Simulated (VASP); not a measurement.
Crystal: VO2.

```
CELL_PARAMETERS angstrom
5.35602 0.00000 0.00000
0.00000 4.52539 0.00000
-2.29347 0.00000 4.86928
ATOMIC_POSITIONS crystal
V 0.23890 0.02019 0.21244
V 0.76110 0.52019 0.28756
V 0.76110 0.97981 0.78756
V 0.23890 0.47981 0.71244
O 0.10430 0.78780 0.89880
O 0.89570 0.28780 0.60120
O 0.89570 0.21220 0.10120
O 0.10430 0.71220 0.39880
O 0.40580 0.29300 0.10400
O 0.59420 0.79300 0.39600
O 0.59420 0.70700 0.89600
O 0.40580 0.20700 0.60400
```

- Program: VASP 6.6.1
- Task: relaxation of cell and atoms
- Functional: PBE
- Potentials or basis: VASP PAW PBE potentials, release 64 (V_sv, O)
- Cutoff: 600 eV
- k mesh: 6 × 7 × 6
- Occupations: fermi-dirac, width 0.05 eV
- Spin: no spin polarisation

At the start: pressure 3.6 GPa; volume 9.84 Å³/atom.

Task: Where does the relaxation end?

Result: Over 16 steps the energy falls by 13.1 meV/atom and the volume is 9.95 Å³/atom (+1.1 %); space group P2_1/c (No. 14, to 0.05 Å).

The path:
| step | energy change (eV) | largest force (eV/Å) | pressure (GPa) | volume (Å³) |
| --- | --- | --- | --- | --- |
| 1 | 0.0000 | 0.4994 | 3.55 | 118.02 |
| 2 | -0.0437 | 0.7759 | -5.34 | 121.76 |
| 3 | -0.0949 | 0.3205 | -1.82 | 120.14 |
| 4 | -0.1412 | 0.2106 | 0.11 | 119.16 |
| 5 | -0.1434 | 0.1943 | 0.66 | 118.90 |
| 6 | -0.1477 | 0.2718 | -0.33 | 119.41 |
| 7 | -0.1491 | 0.1649 | -0.03 | 119.25 |
| 8 | -0.1537 | 0.0789 | -0.02 | 119.41 |
| 9 | -0.1546 | 0.0665 | 0.01 | 119.53 |
| 10 | -0.1560 | 0.0329 | -0.24 | 119.59 |
| 11 | -0.1562 | 0.0416 | -0.35 | 119.62 |
| 12 | -0.1567 | 0.0342 | 0.18 | 119.30 |
| 13 | -0.1568 | 0.0247 | 0.06 | 119.37 |
| 14 | -0.1570 | 0.0211 | 0.01 | 119.36 |
| 15 | -0.1570 | 0.0216 | 0.01 | 119.36 |
| 16 | -0.1571 | 0.0171 | 0.01 | 119.36 |

Final structure:
```yaml
crystal:
  lattice:
    - [5.37544, 0.00000, -0.08706]
    - [0.00000, 4.59249, 0.00000]
    - [-2.38035, 0.00000, 4.87348]
  atoms:
    - { symbol: V, position: [0.23469, 0.02463, 0.20645] }
    - { symbol: V, position: [0.76531, 0.52463, 0.29355] }
    - { symbol: V, position: [0.76531, 0.97537, 0.79355] }
    - { symbol: V, position: [0.23469, 0.47537, 0.70645] }
    - { symbol: O, position: [0.11089, 0.78319, 0.90160] }
    - { symbol: O, position: [0.88911, 0.28319, 0.59840] }
    - { symbol: O, position: [0.88911, 0.21681, 0.09840] }
    - { symbol: O, position: [0.11089, 0.71681, 0.40160] }
    - { symbol: O, position: [0.40280, 0.29810, 0.10437] }
    - { symbol: O, position: [0.59720, 0.79810, 0.39563] }
    - { symbol: O, position: [0.59720, 0.70190, 0.89563] }
    - { symbol: O, position: [0.40280, 0.20190, 0.60437] }
```

Caveat: the run has no spin polarisation.

Cost: the PBE cell relaxation behind this (12 atoms in its input) needed 86 min of wall time on 4 MPI ranks of Intel Xeon Platinum 8175M (Skylake/Cascade Lake). Launch command: `mpirun -np 4 vasp_std > vasp.out`. The host was shared with other jobs.
